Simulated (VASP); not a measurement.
# Te2W (P6_3/mmc) in VASP: band structure with PBE+D3(BJ)

Aim: the band structure of Te2W with PBE+D3(BJ).

Everything below comes from runs of VASP 6.6.1. Logs are shortened: lines on timing, memory, paths and dates and some standing lists are left out, and cuts for length are marked.

### Step 1. The crystal as given

Symmetry: P6_3/mmc, No. 194, hexagonal system. Conventional cell: a = 3.500 Å, b = 3.500 Å, c = 13.737 Å, α = 90.00°, β = 90.00°, γ = 120.00°. Te (site symmetry 3m) is surrounded by 3 W at 2.72 Å. W (site symmetry -6m2) has 6 Te at 2.72 Å as nearest neighbours.

Measurements of this composition are mostly on another form, of space group No. 31.

### Step 2. Band structure, PBE+D3(BJ)

The input, INCAR:

```
SYSTEM = Te2W
PREC = Accurate ; ENCUT = 520
EDIFF = 1E-7 ; ISMEAR = 0
SIGMA = 0.03 ; LREAL = .FALSE.
LASPH = .TRUE. ; NELM = 80
ALGO = Fast ; ISIF = 2
LWAVE = .FALSE. ; LCHARG = .FALSE.
LMAXMIX = 4 ; GGA = PE
IVDW = 12 ; NBANDS = 35
ICORELEVEL = 1
```

The input, KPOINTS:

```
regular mesh
0
G
  9 9 2
  0 0 0
```

The input, POSCAR:

```
Te2W                                    
1.0
    3.4996074965     -0.0000000001     -0.0000000000
   -1.7498037434      3.0307489900      0.0000000000
    0.0000000000      0.0000000000     13.7365840793
  Te              W             
     4     2
Direct
     0.3333333300000021    0.6666666699999979    0.8829938517403629
     0.6666666699999979    0.3333333300000021    0.1170061482596370
     0.6666666699999979    0.3333333300000021    0.3829938517403630
     0.3333333300000021    0.6666666699999979    0.6170061482596371
     0.3333333300000021    0.6666666699999979    0.2500000000000000
     0.6666666699999979    0.3333333300000021    0.7500000000000000
```

The input, KPOINTS_OPT:

```
explicit points
141
Reciprocal
 0.0000000000  0.0000000000  0.0000000000 1
 0.0357142857  0.0000000000  0.0000000000 1
 0.0714285714  0.0000000000  0.0000000000 1
 0.1071428571  0.0000000000  0.0000000000 1
 0.1428571429  0.0000000000  0.0000000000 1
 0.1785714286  0.0000000000  0.0000000000 1
[... 133 lines left out ...]
 0.5000000000  0.0000000000  0.5000000000 1
 0.5000000000  0.0000000000  0.0000000000 1
```

Potentials or basis: VASP PAW PBE potentials, release 64 (Te, W_sv).

On the command line:

```sh
cat potpaw_PBE.64/Te/POTCAR potpaw_PBE.64/W_sv/POTCAR > POTCAR
mpirun -np 1 vasp_std > vasp.out
```

OUTCAR:

```text
SYSTEM = Te2W
   PREC = Accurate
   ENCUT = 520
   EDIFF = 1E-7
   ISMEAR = 0
   LREAL = .FALSE.
   LASPH = .TRUE.
   NELM = 80
   ISIF = 2
   GGA = PE
   IVDW = 12
 IVDW          = 12

 ion  position               nearest neighbor table
   1  0.333  0.667  0.883-   6 2.72   6 2.72   6 2.72   4 3.65
   2  0.667  0.333  0.117-   5 2.72   5 2.72   5 2.72   3 3.65
   3  0.667  0.333  0.383-   5 2.72   5 2.72   5 2.72   2 3.65
   4  0.333  0.667  0.617-   6 2.72   6 2.72   6 2.72   1 3.65
   5  0.333  0.667  0.250-   2 2.72   3 2.72   2 2.72   3 2.72   2 2.72   3 2.72
   6  0.667  0.333  0.750-   1 2.72   4 2.72   1 2.72   4 2.72   1 2.72   4 2.72

  LATTYP: Found a hexagonal cell.
 ALAT       =     3.4996074965
 C/A-ratio  =     3.9251784930

  Lattice vectors:

 A1 = (   3.4996074965,  -0.0000000001,   0.0000000000)
 A2 = (  -1.7498037434,   3.0307489900,   0.0000000000)
 A3 = (   0.0000000000,   0.0000000000,  13.7365840793)

Analysis of symmetry for initial positions (statically):
=====================================================================
 Subroutine PRICEL returns:
 Original cell was already a primitive cell.

 Routine SETGRP: Setting up the symmetry group for a
 hexagonal supercell.

 Subroutine GETGRP returns: Found 24 space group operations
 (whereof 12 operations were pure point group operations)
 out of a pool of 24 trial point group operations.

The static configuration has the point symmetry D_3d.
 The point group associated with its full space group is D_6h.

Analysis of symmetry for dynamics (positions and initial velocities):
=====================================================================
 Subroutine PRICEL returns:
 Original cell was already a primitive cell.

 Routine SETGRP: Setting up the symmetry group for a
 hexagonal supercell.

 Subroutine GETGRP returns: Found 24 space group operations
 (whereof 12 operations were pure point group operations)
 out of a pool of 24 trial point group operations.

The dynamic configuration has the point symmetry D_3d.
 The point group associated with its full space group is D_6h.

 Subroutine INISYM returns: Found 24 space group operations
 (whereof 12 operations are pure point group operations),
 and found     1 'primitive' translations

----------------------------------------------------------------------------------------

                                     Primitive cell

  volume of cell :     145.6961

  direct lattice vectors                    reciprocal lattice vectors
     3.499607496 -0.000000000  0.000000000     0.285746330  0.164975721  0.000000000
    -1.749803743  3.030748990  0.000000000     0.000000000  0.329951442  0.000000000
     0.000000000  0.000000000 13.736584079     0.000000000  0.000000000  0.072798302

  length of vectors
     3.499607496  3.499607490 13.736584079     0.329951441  0.329951442  0.072798302

  position of ions in fractional coordinates (direct lattice)
     0.333333330  0.666666670  0.882993852
     0.666666670  0.333333330  0.117006148
     0.666666670  0.333333330  0.382993852
     0.333333330  0.666666670  0.617006148
     0.333333330  0.666666670  0.250000000
     0.666666670  0.333333330  0.750000000

  ion indices of the primitive-cell ions
   primitive index   ion index
                 1           1
                 2           2
                 3           3
                 4           4
                 5           5
                 6           6

----------------------------------------------------------------------------------------

 KPOINTS: regular mesh

Automatic generation of k-mesh.
 Grid dimensions read from file:
 generate k-points for:    9    9    2

 Generating k-lattice:

  Cartesian coordinates                     Fractional coordinates (reciprocal lattice)
     0.031749592  0.018330636  0.000000000     0.111111111 -0.000000000  0.000000000
     0.000000000  0.036661271  0.000000000     0.000000000  0.111111111  0.000000000
     0.000000000  0.000000000  0.036399151     0.000000000  0.000000000  0.500000000

  Length of vectors
     0.036661271  0.036661271  0.036399151

  Shift w.r.t. Gamma in fractional coordinates (k-lattice)
     0.000000000  0.000000000  0.000000000

 Subroutine IBZKPT returns following result:
 ===========================================

 Found     24 irreducible k-points:

 Following reciprocal coordinates:
            Coordinates               Weight
  0.000000  0.000000  0.000000      1.000000
  0.111111  0.000000  0.000000      6.000000
  0.222222  0.000000  0.000000      6.000000
  0.333333  0.000000  0.000000      6.000000
  0.444444  0.000000  0.000000      6.000000
  0.111111  0.111111  0.000000      6.000000
[... 16 lines left out ...]
  0.333333  0.222222  0.500000     12.000000
  0.333333  0.333333  0.500000      2.000000
   k-points           NKPTS =     24   k-points in BZ     NKDIM =     24   number of bands    NBANDS=     35
   number of dos      NEDOS =    301   number of ions     NIONS =      6
   total plane-waves  NPLWV =  84672
   dimension x,y,z NGX =    28 NGY =   28 NGZ =  108
   dimension x,y,z NGXF=    56 NGYF=   56 NGZF=  216
   ions per type =               4   2
   NGX,Y,Z   is equivalent  to a cutoff of  13.30, 13.30, 13.07 a.u.
   NGXF,Y,Z  is equivalent  to a cutoff of  26.60, 26.60, 26.14 a.u.
 SYSTEM =  Te2W
   PREC   = accura    normal or accurate (medium, high low for compatibility)
   ISTART =      0    job   : 0-new  1-cont  2-samecut
   ICHARG =      2    charge: 1-file 2-atom 10-const
   ISPIN  =      1    spin polarized calculation?
   LNONCOLLINEAR =      F non collinear calculations
   LSORBIT =      F    spin-orbit coupling
   LASPH  =      T    aspherical Exc in radial PAW
   ENCUT  =  520.0 eV  38.22 Ry    6.18 a.u.   6.51  6.51 25.54*2*pi/ulx,y,z
   NELM   =     80;   NELMIN=  2; NELMDL= -5     # of ELM steps
   EDIFF  = 0.1E-06   stopping-criterion for ELM
   LREAL  =      F    real-space projection
   EDIFFG = 0.1E-05   stopping-criterion for IOM
   NSW    =      0    number of steps for IOM
   IBRION =     -1    ionic relax: 0-MD 1-quasi-New 2-CG
   NFREE  =      0    steps in history (QN), initial steepest desc. (CG)
   ISIF   =      2    stress and relaxation
   ISYM   =      2    0-nonsym 1-usesym 2-fastsym
   POTIM  = 0.5000    time-step for ionic-motion
   TEBEG  =    0.0;   TEEND  =   0.0 temperature during run
   PSTRESS=    0.0 pullay stress
   NELECT =      52.0000    total number of electrons
   NUPDOWN=      -1.0000    fix difference up-down
   EMIN   =  10.00;   EMAX   =-10.00  energy-range for DOS
   EFERMI =   0.00;   METHOD = LEGACY
   ISMEAR =     0;   SIGMA  =   0.03  broadening in eV -4-tet -1-fermi 0-gaus
   EFERMI_NEDOS =   21; number of points for ismear=-14 and -15
   IALGO  =     68    algorithm
   IMIX   =      4    mixing-type and parameters
     AMIX     =   0.40;   BMIX     =  1.00
     AMIX_MAG =   1.60;   BMIX_MAG =  1.00
  volume/ion in A,a.u.               =      24.28       163.87
  Fermi-wavevector in a.u.,A,eV,Ry     =   1.161252  2.194449 18.347551  1.348507
  Thomas-Fermi vector in A             =   2.297826
   LORBIT       =      0    0 simple, 1 ext, 2 COOP (PROOUT), +10 PAW based schemes
   GGA     = PE    functional components
   LHFCALC =     F    Hartree Fock is set to
   AEXX    =    0.0000 exact exchange contribution
   IVDW    =    12    specifies the selected vdW correction
   LEPSILON=     F    determine dielectric tensor
   LRPA    =     F    only Hartree local field effects (RPA)
 non-spin polarized calculation
 RMM-DIIS sequential band-by-band and
 Gauss-broadening in eV      SIGMA  =   0.03
  energy-cutoff  :      520.00
  volume of cell :      145.70
 maximum number of plane-waves:      4000
 NGX is ok and might be reduce to    28
   NGX = 13   NGY = 13   NGZ = 51

 number of electron      52.0000001 magnetization

 Free energy of the ion-electron system (eV)
  ---------------------------------------------------
  ext. energy  EPLUGINS =         0.00000000
  ---------------------------------------------------
  free energy    TOTEN  =       -38.72792047 eV

  energy without entropy =      -38.72792047  energy(sigma->0) =      -38.72792047

 the core state eigenenergies are
   1-  1s -31607.4218  2s  -4834.9990  2p  -4338.3937  3s   -951.2540  3p   -789.9116
       3d   -546.1564  4s   -150.8297  4p   -100.8770  4d    -28.2237
   2-  1s -31607.4218  2s  -4834.9990  2p  -4338.3937  3s   -951.2540  3p   -789.9116
       3d   -546.1564  4s   -150.8297  4p   -100.8770  4d    -28.2237
   3-  1s -31607.4218  2s  -4834.9990  2p  -4338.3937  3s   -951.2540  3p   -789.9116
       3d   -546.1564  4s   -150.8297  4p   -100.8770  4d    -28.2237
   4-  1s -31607.4218  2s  -4834.9990  2p  -4338.3937  3s   -951.2540  3p   -789.9116
       3d   -546.1564  4s   -150.8297  4p   -100.8770  4d    -28.2237
   5-  1s -69454.8164  2s -11975.3182  2p -10468.9270  3s  -2747.9104  3p  -2302.0237
       3d  -1789.9830  4s   -556.3491  4p   -410.1339  4d   -225.0111  4f    -19.9042

   6-  1s -69454.8164  2s -11975.3182  2p -10468.9270  3s  -2747.9104  3p  -2302.0237
       3d  -1789.9830  4s   -556.3491  4p   -410.1339  4d   -225.0111  4f    -19.9042

 E-fermi :   8.6741     XC(G=0): -10.7051

 val. band max:        8.4563066690   @ k =   0.3333   0.3333   0.0000
 cond. band min:       9.2479742991   @ k =   0.2222   0.2222   0.0000
 fundamental gap:      0.7916676301
 Fermi energy:         8.6740729502

 k-point     1 :       0.0000    0.0000    0.0000
  band No.  band energies     occupation
      1     -65.5988      2.00000
      2     -65.5987      2.00000
      3     -29.8354      2.00000
      4     -29.8353      2.00000
      5     -29.7662      2.00000
      6     -29.7662      2.00000
[... 27 lines left out ...]
     34      11.9123      0.00000
     35      13.5448      0.00000

 k-point     2 :       0.1111    0.0000    0.0000
  band No.  band energies     occupation
      1     -65.5983      2.00000
      2     -65.5983      2.00000
      3     -29.8326      2.00000
      4     -29.8326      2.00000
      5     -29.7798      2.00000
      6     -29.7798      2.00000
[... 828 lines left out ...]
 k-point    24 :       0.3333    0.3333    0.5000
  band No.  band energies     occupation
      1     -65.5942      2.00000
      2     -65.5942      2.00000
      3     -29.8530      2.00000
      4     -29.8530      2.00000
      5     -29.8405      2.00000
      6     -29.8405      2.00000
[... 27 lines left out ...]
     34      12.0213      0.00000
     35      13.4250      0.00000

------------------------ aborting loop because EDIFF is reached ----------------------------------------

 Edisp (eV)   -3.29059

 E8    (eV) :    -1.5549

  FORCE on cell =-STRESS in cart. coord.  units (eV):
  Direction    XX          YY          ZZ          XY          YZ          ZX
  --------------------------------------------------------------------------------------
  -------------------------------------------------------------------------------------
  Total      -0.03242    -0.03242    -0.01862    -0.00000     0.00000    -0.00000
  in kB      -0.35651    -0.35651    -0.20472    -0.00000     0.00000    -0.00000
  external pressure =       -0.31 kB  Pullay stress =        0.00 kB

 VOLUME and BASIS-vectors are now :
 -----------------------------------------------------------------------------
  energy-cutoff  :      520.00
  volume of cell :      145.70
      direct lattice vectors                 reciprocal lattice vectors
     3.499607496 -0.000000000  0.000000000     0.285746330  0.164975721  0.000000000
    -1.749803743  3.030748990  0.000000000     0.000000000  0.329951442  0.000000000
     0.000000000  0.000000000 13.736584079     0.000000000  0.000000000  0.072798302

 POSITION                                       TOTAL-FORCE (eV/Angst)
 -----------------------------------------------------------------------------------
     -0.00000      2.02050     12.12932         0.000000     -0.000000     -0.001184
      1.74980      1.01025      1.60726        -0.000000      0.000000      0.001184
      1.74980      1.01025      5.26103        -0.000000      0.000000     -0.001184
     -0.00000      2.02050      8.47556         0.000000     -0.000000      0.001184
     -0.00000      2.02050      3.43415        -0.000000      0.000000      0.000000
      1.74980      1.01025     10.30244         0.000000     -0.000000      0.000000
 -----------------------------------------------------------------------------------
    total drift:                               -0.000010      0.000006     -0.000000

  FREE ENERGIE OF THE ION-ELECTRON SYSTEM (eV)
  ---------------------------------------------------
  free  energy   TOTEN  =       -42.0185108787 eV

  energy  without entropy=      -42.0185108787  energy(sigma->0) =      -42.01851088
```

Run time: 6.1 min. Hardware: 1 thread of AMD EPYC 9R45 (Zen 5), shared host; peak memory 0.38 GiB.

Results:

| Property | Result |
| --- | --- |
| Free energy | -42.0185 eV |
| Pressure | 0.0 GPa |
| Band gap on the k mesh | 0.79 eV, indirect (least direct gap 1.07 eV) |
| Band gap along the path | 0.69 eV, indirect (least direct gap 1.07 eV) |
| Dispersion energy per atom | -0.548 eV |

Levels at the corners of the path, in eV from the valence-band top:
```
point  band 24  band 25  band 26  band 27  band 28  band 29
    Γ    -0.96    -0.41    -0.02     2.93     2.93     3.09
    M    -1.19    -0.82    -0.42     1.69     1.74     1.74
    M    -1.19    -0.82    -0.42     1.69     1.74     1.74
    K    -1.99    -0.38     0.00     1.07     1.07     1.11
    K    -1.99    -0.38     0.00     1.07     1.07     1.11
    Γ    -0.96    -0.41    -0.02     2.93     2.93     3.09
    Γ    -0.96    -0.41    -0.02     2.93     2.93     3.09
    A    -0.99    -0.12    -0.12     2.96     2.96     2.96
    A    -0.99    -0.12    -0.12     2.96     2.96     2.96
    L    -1.22    -0.62    -0.62     1.71     1.71     2.02
    L    -1.22    -0.62    -0.62     1.71     1.71     2.02
    H    -2.25    -0.24    -0.24     1.07     1.07     1.73
    H    -2.25    -0.24    -0.24     1.07     1.07     1.73
    A    -0.99    -0.12    -0.12     2.96     2.96     2.96
    L    -1.22    -0.62    -0.62     1.71     1.71     2.02
    M    -1.19    -0.82    -0.42     1.69     1.74     1.74
    K    -1.99    -0.38     0.00     1.07     1.07     1.11
    H    -2.25    -0.24    -0.24     1.07     1.07     1.73
```

Core levels (eV, on the scale of the bands):
| atom | levels |
| --- | --- |
| 1 Te | 1s -31607.4, 2s -4835.0, 2p -4338.4, 3s -951.3, 3p -789.9, 3d -546.2, 4s -150.8, 4p -100.9, 4d -28.2 |
| 2 Te | 1s -31607.4, 2s -4835.0, 2p -4338.4, 3s -951.3, 3p -789.9, 3d -546.2, 4s -150.8, 4p -100.9, 4d -28.2 |
| 3 Te | 1s -31607.4, 2s -4835.0, 2p -4338.4, 3s -951.3, 3p -789.9, 3d -546.2, 4s -150.8, 4p -100.9, 4d -28.2 |
| 4 Te | 1s -31607.4, 2s -4835.0, 2p -4338.4, 3s -951.3, 3p -789.9, 3d -546.2, 4s -150.8, 4p -100.9, 4d -28.2 |
| 5 W | 1s -69454.8, 2s -11975.3, 2p -10468.9, 3s -2747.9, 3p -2302.0, 3d -1790.0, 4s -556.3, 4p -410.1, 4d -225.0, 4f -19.9 |
| 6 W | 1s -69454.8, 2s -11975.3, 2p -10468.9, 3s -2747.9, 3p -2302.0, 3d -1790.0, 4s -556.3, 4p -410.1, 4d -225.0, 4f -19.9 |

Caveat: spin-orbit coupling is left out, which moves the levels of the heavy elements; the mesh misses the band edges, which the band path finds closer together.
